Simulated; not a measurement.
GaFe3 (Pm-3m): the held moment from field and pressure

The source of the geometry is a structure as deposited in COD; atoms and cell stay fixed.

Settings: PBE, 9×9×9 k mesh, Fermi–Dirac smearing of 0.03 eV. PAW means the program on its default frozen-core files. Site moments are integrated in spheres about the atoms.

The input and its command:

```yaml
crystal:
  lattice:
    - [3.701, 0.0, 0.0]
    - [0.0, 3.701, 0.0]
    - [0.0, 0.0, 3.701]
  atoms:
    - { symbol: Ga, position: [0.0, 0.0, 0.0] }
    - { symbol: Fe, position: [0.0, 0.5, 0.5], spin: 3.0 }
    - { symbol: Fe, position: [0.5, 0.0, 0.5], spin: 3.0 }
    - { symbol: Fe, position: [0.5, 0.5, 0.0], spin: 3.0 }
magnetization:
  spin_polarized: true
kpoints:
  mp_grid: { grid: [9, 9, 9] }
scf:
  occupations: { method: fermi_dirac, width: 0.03 }
  lower_state_search: "off"
hamiltonian:
  xc: pbe
  pseudopotentials: { kind: paw }
output:
  forces: true
  stress: true
  eigenvalues: true
  populations: true
  dos: { projected: true, de: 0.1, e_range: [-8, 5] }
  write_density: true
  write_potential: true
  elf: true
  volumetric_format: npy
```

Command: `dft run input.yaml --threads 2 --pin off --max-ram 6144MiB --backend cpu --events-out ev --progress --plain --runs-dir out`

The free run ends with 7.04 μB per cell. Further runs hold the cell's moment M by two Fermi levels; B is half their difference over μB, positive where the field raises M. Some of them:

```csv
M (μB/cell),B (T),ΔF over the free run (meV/cell),pressure (GPa)
4.22,-5855,734.0,-14.7
8.09,7679,307.1,-0.4
9.15,14288,973.0,6.2
```

Task: Another run of the series gave B (T) = -4033, ΔF over the free run (meV/cell) = 109.9, pressure (GPa) = -8.8. Which moment was held?
A. 6.33
B. 5.63
C. 1.41

Result: A. M (μB/cell) = 6.33.

Task: Another run of the series gave B (T) = -1926, ΔF over the free run (meV/cell) = 1526.6, pressure (GPa) = -16.5. Which moment was held?
A. 6.33
B. 1.41
C. 5.63

Result: B. M (μB/cell) = 1.41.

The whole series:

| M (μB/cell) | B (T) | ΔF over the free run (meV/cell) | pressure (GPa) |
| --- | --- | --- | --- |
| 1.41 | -1926 | 1526.6 | -16.5 |
| 4.22 | -5855 | 734.0 | -14.7 |
| 5.63 | -4902 | 297.4 | -11.2 |
| 6.33 | -4033 | 109.9 | -8.8 |
| 8.09 | 7679 | 307.1 | -0.4 |
| 9.15 | 14288 | 973.0 | 6.2 |

The runs typed with the search for lower states off end where their start leads. The magnetic state is the one that this cell and start allow. It needn't be the compound's measured order, which may need a larger cell or be absent.

Time and hardware: 7 timed runs behind this (inputs of 4 atoms) needed 4.9 to 42 s of wall time each (median 11 s), on 2 threads of Arm Neoverse V2. The hosts were shared, and the program was a development build.
